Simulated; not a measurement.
Density of states of YAu

```cif
data_structure
_symmetry_space_group_name_H-M 'Pm-3m'
_symmetry_Int_Tables_number 221
_cell_length_a 3.5866
_cell_length_b 3.5866
_cell_length_c 3.5866
_cell_angle_alpha 90.000
_cell_angle_beta 90.000
_cell_angle_gamma 90.000
_cell_volume 46.14
loop_
_atom_site_label
_atom_site_type_symbol
_atom_site_symmetry_multiplicity
_atom_site_Wyckoff_symbol
_atom_site_fract_x
_atom_site_fract_y
_atom_site_fract_z
_atom_site_occupancy
Y1 Y 1 b 0.50000 0.50000 0.50000 1
Au1 Au 1 a 0.00000 0.00000 0.00000 1
```

The runs use the primitive cell with vectors (3.587, 0.000, 0.000), (0.000, 3.587, 0.000), (0.000, 0.000, 3.587) Å, to which the k mesh refers.

The cell is the one relaxed in the Materials Project (mp-11261), not relaxed further here; entries there can be hypothetical.

No spin–orbit coupling, which matters for the heavy atoms here.

All numbers below come from DFT, PBE, all-electron LAPW, scalar-relativistic.

Sampling and basis: a Γ-centred 10×10×10 k mesh, Fermi–Dirac smearing of 0.03 eV, basis error target 0.25 meV/atom, no spin polarisation.

States per eV and cell, averaged over 0.4 eV, from -7.4 to 3.6 eV, with energies (bin centres) from the Fermi level; empty bins are left out. The partial columns, the largest 3 alone, are projections on Löwdin-orthogonalised atomic shells (those that the program's projection atoms carry: the occupied ones and, for some elements, an empty d or f shell; other empty shells have no column), summed over atoms of an element. Weights on diffuse s and p shells depend on that basis and aren't pure angular character.

```tsv
E (eV)	total	Au 5d	Y 4d	Au 6s
-7.3	0.05	0.00	0.00	0.02
-6.9	0.16	0.00	0.00	0.07
-6.5	0.26	0.01	0.01	0.11
-6.1	0.43	0.05	0.02	0.18
-5.7	1.79	0.81	0.28	0.47
-5.3	5.47	4.33	0.53	0.35
-4.9	8.33	7.49	0.59	0.14
-4.5	7.90	7.34	0.32	0.15
-4.1	2.06	1.66	0.13	0.17
-3.7	1.30	0.88	0.13	0.20
-3.3	1.25	0.55	0.24	0.37
-2.9	0.90	0.34	0.26	0.27
-2.5	0.20	0.04	0.08	0.04
-2.1	0.19	0.03	0.07	0.02
-1.7	0.34	0.04	0.15	0.03
-1.3	0.82	0.06	0.48	0.04
-0.9	1.36	0.10	0.82	0.04
-0.5	1.43	0.12	0.80	0.04
-0.1	1.12	0.09	0.71	0.04
0.3	1.69	0.10	1.24	0.03
0.7	2.98	0.21	2.42	0.05
1.1	0.63	0.02	0.52	0.04
1.5	2.50	0.09	2.10	0.06
1.9	1.70	0.06	1.41	0.05
2.3	1.95	0.06	1.51	0.08
2.7	1.30	0.05	0.91	0.08
3.1	1.37	0.07	0.96	0.04
3.5	2.69	0.14	2.20	0.03
```

(1) Which of the resolved shells contributes most within 0.3 eV of the Fermi level?

(2) Where is the centre of the filled Au 5d states between -14 eV and the top of the filled states?

Results:

(1) Y 4d, with 66 % of all states there; Au 5d follows with 7 %.

(2) -4.63 eV from the Fermi level.

The run behind this (2 atoms in its input) took 16 s on one thread (processor not recorded). The command was `dft run input.yaml --threads 1 --pin off --max-ram 2048MiB --backend cpu --events-out ev --progress --plain --runs-dir out`. The program was a development build.
